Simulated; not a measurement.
The system is Ac.

```
Ac
1.0
     0.00000    2.65550    2.65550
     2.65550    0.00000    2.65550
     2.65550    2.65550    0.00000
Ac
1
Direct
  0.00000 0.00000 0.00000
```

```yaml
Program: an electronic-structure code
Task: relaxation of cell and atoms
Functional: PBEsol
Potentials_or_basis: built-in PAW earlier set
Cutoff: "590 eV (not typed: the program's choice for these potentials)"
k_mesh: 9 × 9 × 9
Occupations: fermi-dirac, width 0.05 eV
Spin: no spin polarisation
```

At the start: volume 37.45 Å³/atom.

Q: How do energy, volume and symmetry change on relaxing?

A: It ends after 5 steps and the volume is 42.44 Å³/atom (+13.3 %); space group Fm-3m (No. 225, to 0.05 Å).

Step by step:
| step | energy change (eV) | largest force (eV/Å) | volume (Å³) |
| --- | --- | --- | --- |
| 1 | 0.0000 | 0.0000 | 37.45 |
| 2 | -0.0511 | 0.0000 | 41.06 |
| 3 | -0.0549 | 0.0000 | 42.33 |
| 4 | -0.0549 | 0.0000 | 42.44 |
| 5 | -0.0551 | 0.0000 | 42.44 |

Final structure:
```yaml
crystal:
  lattice:
    - [0.00000, 2.76851, 2.76851]
    - [2.76851, 0.00000, 2.76851]
    - [2.76851, 2.76851, 0.00000]
  atoms:
    - { symbol: Ac, position: [0.00000, 0.00000, 0.00000] }
```

Caveat: the plane-wave basis is chosen anew once the cell has moved, so the energies of steps on either side of that aren't comparable; the PAW data sets come from PBE, with cores solved anew for the run's functional, which leaves a small shift of forces and pressure.

Cost: the PBEsol cell relaxation behind this took 9.2 s of wall time on 2 threads of Arm Neoverse V1, with a peak memory of 0.4 GiB. Command: `dft run input.yaml --threads 2 --pin off --max-ram 5632MiB --backend cpu --events-out ev --progress --plain --runs-dir out`. The host was shared, so the time is rough. The program was a development build.
